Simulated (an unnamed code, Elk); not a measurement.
# Do two all-electron codes agree on TiO$_{2}$?

```xyz
6
Lattice="-1.8925 1.8925 4.7570 1.8925 -1.8925 4.7570 1.8925 1.8925 -4.7570" Properties=species:S:1:pos:R:3 pbc="T T T"
Ti    0.0000    0.0000    0.0000
Ti    0.0000    1.8925    2.3785
O     0.0000    0.0000    1.9656
O     0.0000    1.8925    4.3441
O     0.0000    1.8925    0.4129
O     0.0000    0.0000    7.5484
```

Atom numbers follow the list: Ti1, Ti2, O3, O4, O5, O6.

The cell comes from COD entry 9009086, which wasn't checked; take it as a given geometry.

Levels of theory: DFT, PBE, all-electron LAPW, scalar-relativistic (unnamed code); DFT, PBE, all-electron APW+lo, Dirac cores, scalar-relativistic bands (Elk 11.2.3 with local patches).

For LAPW: a Γ-centred 13×13×13 k mesh, Fermi–Dirac smearing of 0.08 eV, basis error target 1 meV/atom, no spin polarisation. Elk uses a Γ-centred 10×10×10 k mesh, Fermi–Dirac smearing of 0.0816 eV, R·Kmax = 7.5 on the mean sphere radius, lmax = 10.

Levels are in eV from the valence-band top of each run, named by the unnamed code's filling and matched by band index.

```json
{"quantity": "band gap (eV)", "unnamed code": "2.164", "Elk": "2.164", "difference": "0.000"}
{"quantity": "third level below zero at M (0.500, 0.500, -0.500)", "unnamed code": "-1.202", "Elk": "-1.208", "difference": "-0.006"}
{"quantity": "highest filled level at M (0.500, 0.500, -0.500)", "unnamed code": "-0.079", "Elk": "-0.084", "difference": "-0.005"}
{"quantity": "lowest empty level at M (0.500, 0.500, -0.500)", "unnamed code": "2.524", "Elk": "2.524", "difference": "0.000"}
{"quantity": "third empty level at M (0.500, 0.500, -0.500)", "unnamed code": "3.847", "Elk": "3.847", "difference": "0.000"}
{"quantity": "third level below zero at N (0.000, 0.500, 0.000)", "unnamed code": "-0.918", "Elk": "-0.914", "difference": "+0.004"}
{"quantity": "highest filled level at N (0.000, 0.500, 0.000)", "unnamed code": "-0.607", "Elk": "-0.610", "difference": "-0.003"}
{"quantity": "lowest empty level at N (0.000, 0.500, 0.000)", "unnamed code": "3.282", "Elk": "3.282", "difference": "0.000"}
{"quantity": "third empty level at N (0.000, 0.500, 0.000)", "unnamed code": "3.636", "Elk": "3.637", "difference": "+0.001"}
{"quantity": "third level below zero at Γ (0.000, 0.000, 0.000)", "unnamed code": "-0.708", "Elk": "-0.719", "difference": "-0.011"}
{"quantity": "highest filled level at Γ (0.000, 0.000, 0.000)", "unnamed code": "-0.439", "Elk": "-0.436", "difference": "+0.003"}
{"quantity": "lowest empty level at Γ (0.000, 0.000, 0.000)", "unnamed code": "2.164", "Elk": "2.164", "difference": "0.000"}
{"quantity": "third empty level at Γ (0.000, 0.000, 0.000)", "unnamed code": "4.116", "Elk": "4.117", "difference": "+0.001"}
```

Task: How closely do the listed levels (all under 8 eV) agree, and where least?

Result: On average within 3 meV; the largest difference is 11 meV, for the third level below zero at Γ (0.000, 0.000, 0.000). Mesh, smearing or basis can differ between the runs, so the differences give a measure of numerical error and don't rank the programs.

Wall time of the runs with 6 atoms in the input: unnamed code, 3.2 min on 2 threads of Arm Neoverse V2. The times give a sense of scale. The hosts were shared, so the times are rough. The unnamed code was a development build.
